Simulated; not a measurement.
Stress against strain in BAs

```yaml
crystal:
  lattice:
    - [0.00000, 2.38850, 2.38850]
    - [2.38850, 0.00000, 2.38850]
    - [2.38850, 2.38850, 0.00000]
  atoms:
    - { symbol: B, position: [0.00000, 0.00000, 0.00000] }
    - { symbol: As, position: [0.75000, 0.75000, 0.75000] }
```

Atom numbers follow the list: B1, As2.

The cell comes from COD entry 9008833, which wasn't checked; take it as a given geometry.

These are results of DFT, LDA, all-electron LAPW, scalar-relativistic, not measurements.

Sampling and basis: a Γ-centred 15×15×15 k mesh, Fermi–Dirac smearing of 0.03 eV, basis error target 0.25 meV/atom, no spin polarisation.

The strain is applied along the Cartesian axes of the cell as listed (the other components stay zero). Fractional coordinates are held (clamped ions).

σ is the change of stress from the unstrained cell, whose pressure is -3.92 GPa (positive in compression); in σ tension is positive, so slopes are stress–strain coefficients at that pressure.

Only quantities that a quadratic follows smoothly over the whole series are listed; rougher ones are left out.

| εzz | σzz (GPa) | σxx (GPa) |
| --- | --- | --- |
| -0.0300 | -8.38 | -2.16 |
| -0.0200 | -5.53 | -1.37 |
| -0.0100 | -2.73 | -0.65 |
| 0.0000 | 0.00 | 0.00 |
| 0.0100 | 2.67 | 0.58 |
| 0.0300 | 7.80 | 1.55 |

(1) Fit the series and read off the stiffness at zero strain.

(2) One run, at εzz = 0.0200, is withheld. Predict its row.

## Answers

(1) Least-squares fits y = p0 + p1 x + p2 x² to the rows give σzz (GPa): p1 = 270, p2 = -320; σxx (GPa): p1 = 61.8, p2 = -340. So C11 = 270 GPa and C12 = 62 GPa, which gives B = (C11 + 2 C12)/3 = 131 GPa.

(2) The fits give 5.27, 1.10; the run gave 5.27, 1.09.

Cost: 7 timed runs behind this (inputs of 2 atoms) took 22 to 76 s of wall time each (median 43 s), on one thread of Arm Neoverse V2 or Intel Xeon 6975P-C (Granite Rapids). Launch command: `dft run input.yaml --threads 1 --pin off --max-ram 3072MiB --backend cpu --events-out ev --progress --plain --runs-dir out`. The hosts were shared with other jobs. The program was a development build.
